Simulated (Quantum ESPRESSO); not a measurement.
Wanted: the native input for a Quantum ESPRESSO 7.5 run.

```
Task                : band structure
Functional          : PBE
Potentials or basis : PseudoDojo 0.4 FR PBE standard
Cutoff              : 1143 eV
Density cutoff      : 4572 eV
k mesh              : 8 × 8 × 8
Occupations         : fermi-dirac, width 0.05 eV
Spin                : spin-orbit coupling, no magnetisation
Mixing beta         : 0.5
Most SCF iterations : 120
SCF threshold       : 4e-10 Ry
```

Crystal: SbAs.

```xyz
2
Lattice="2.0327 1.1736 3.7166 -2.0327 1.1736 3.7166 0.0000 -2.3472 3.7166" Properties=species:S:1:pos:R:3 pbc="T T T"
Sb    0.0000    0.0000    8.5954
As    0.0000    0.0000    2.5544
```

The cell is a database's computed one.

These files were run (other wordings do the same):

pw.in

```
&CONTROL
  calculation = 'scf'
  prefix = 'pwscf'
  outdir = './tmp'
  pseudo_dir = './pseudo'
  tprnfor = .true.
  tstress = .true.
  disk_io = 'low'
/
&SYSTEM
  ibrav = 0
  celldm(1) = 8
  nat = 2
  ntyp = 2
  ecutwfc = 84
  nbnd = 44
  occupations = 'smearing'
  smearing = 'fd'
  degauss = 0.00367493
  noncolin = .true.
  lspinorb = .true.
/
&ELECTRONS
  conv_thr = 4d-10
  electron_maxstep = 120
  mixing_beta = 0.5
/
ATOMIC_SPECIES
Sb   121.7600 Sb.upf
As    74.9216 As.upf
CELL_PARAMETERS alat
  0.4801591225063   0.2772199986412   0.8779181679182
 -0.4801591225063   0.2772199986412   0.8779181679182
  0.0000000000000  -0.5544399972588   0.8779181679182
ATOMIC_POSITIONS crystal
Sb     0.7709015900    0.7709015900    0.7709015900
As     0.2291004100    0.2291004100    0.2291004100
K_POINTS automatic
8 8 8 0 0 0
```

bands.in

```
&CONTROL
  calculation = 'bands'
  prefix = 'pwscf'
  outdir = './tmp'
  pseudo_dir = './pseudo'
  disk_io = 'low'
  verbosity = 'high'
/
&SYSTEM
  ibrav = 0
  celldm(1) = 8
  nat = 2
  ntyp = 2
  ecutwfc = 84
  nbnd = 44
  occupations = 'smearing'
  smearing = 'fd'
  degauss = 0.00367493
  noncolin = .true.
  lspinorb = .true.
/
&ELECTRONS
  conv_thr = 1d-08
  electron_maxstep = 120
  mixing_beta = 0.5
  diago_full_acc = .true.
  startingwfc = 'random'
/
ATOMIC_SPECIES
Sb   121.7600 Sb.upf
As    74.9216 As.upf
CELL_PARAMETERS alat
  0.4801591225063   0.2772199986412   0.8779181679182
 -0.4801591225063   0.2772199986412   0.8779181679182
  0.0000000000000  -0.5544399972588   0.8779181679182
ATOMIC_POSITIONS crystal
Sb     0.7709015900    0.7709015900    0.7709015900
As     0.2291004100    0.2291004100    0.2291004100
K_POINTS crystal
60
 0.0000000000  0.0000000000  0.0000000000 1
 0.0625000000  0.0000000000  0.0000000000 1
 0.1250000000  0.0000000000  0.0000000000 1
 0.1875000000  0.0000000000  0.0000000000 1
 0.2500000000  0.0000000000  0.0000000000 1
 0.3125000000  0.0000000000  0.0000000000 1
 0.3750000000  0.0000000000  0.0000000000 1
 0.4375000000  0.0000000000  0.0000000000 1
 0.5000000000  0.0000000000  0.0000000000 1
 0.5000000000  0.0388567260 -0.0388567260 1
 0.5000000000  0.0777134519 -0.0777134519 1
 0.5000000000  0.1165701779 -0.1165701779 1
 0.5000000000  0.1554269039 -0.1554269039 1
 0.5000000000  0.1942836299 -0.1942836299 1
 0.5000000000  0.2331403558 -0.2331403558 1
 0.7668596442  0.5000000000  0.2331403558 1
 0.7287368379  0.5000000000  0.2712631621 1
 0.6906140316  0.5000000000  0.3093859684 1
 0.6524912252  0.5000000000  0.3475087748 1
 0.6143684189  0.5000000000  0.3856315811 1
 0.5762456126  0.5000000000  0.4237543874 1
 0.5381228063  0.5000000000  0.4618771937 1
 0.5000000000  0.5000000000  0.5000000000 1
 0.4285714286  0.4285714286  0.4285714286 1
 0.3571428571  0.3571428571  0.3571428571 1
 0.2857142857  0.2857142857  0.2857142857 1
 0.2142857143  0.2142857143  0.2142857143 1
 0.1428571429  0.1428571429  0.1428571429 1
 0.0714285714  0.0714285714  0.0714285714 1
 0.0000000000  0.0000000000  0.0000000000 1
 0.0366570178  0.0000000000 -0.0366570178 1
 0.0733140356  0.0000000000 -0.0733140356 1
 0.1099710534  0.0000000000 -0.1099710534 1
 0.1466280712  0.0000000000 -0.1466280712 1
 0.1832850890  0.0000000000 -0.1832850890 1
 0.2199421067  0.0000000000 -0.2199421067 1
 0.2565991245  0.0000000000 -0.2565991245 1
 0.2932561423  0.0000000000 -0.2932561423 1
 0.3299131601  0.0000000000 -0.3299131601 1
 0.3665701779  0.0000000000 -0.3665701779 1
 0.6334298221  0.3665701779  0.0000000000 1
 0.5889532147  0.4110467853  0.0000000000 1
 0.5444766074  0.4555233926  0.0000000000 1
 0.5000000000  0.5000000000  0.0000000000 1
 0.5667149110  0.5667149110  0.1165701779 1
 0.6334298221  0.6334298221  0.2331403558 1
 0.6143684189  0.6143684189  0.2712631621 1
 0.5953070158  0.5953070158  0.3093859684 1
 0.5762456126  0.5762456126  0.3475087748 1
 0.5571842095  0.5571842095  0.3856315811 1
 0.5381228063  0.5381228063  0.4237543874 1
 0.5190614032  0.5190614032  0.4618771937 1
 0.5000000000  0.5000000000  0.5000000000 1
 0.5000000000  0.0000000000  0.0000000000 1
 0.5444766074  0.0610950297  0.0610950297 1
 0.5889532147  0.1221900593  0.1221900593 1
 0.6334298221  0.1832850890  0.1832850890 1
 0.6779064294  0.2443801186  0.2443801186 1
 0.7223830368  0.3054751483  0.3054751483 1
 0.7668596442  0.3665701779  0.3665701779 1
```

Potentials or basis: PseudoDojo 0.4 FR PBE standard.

Command:

```sh
$ OMP_NUM_THREADS=1 pw.x -in pw.in > pw.out
$ OMP_NUM_THREADS=1 pw.x -in bands.in > bands.out
```

It gave:

| Item | Value |
| --- | --- |
| Pressure | 1.3 GPa |
| Largest force | 0.186 eV/Å |
| Band gap on the k mesh | none (metal or under the smearing width) |

It took 11 min on 1 thread of AMD EPYC 7B13 (Zen 3), on a shared host, peak memory 0.55 GiB.
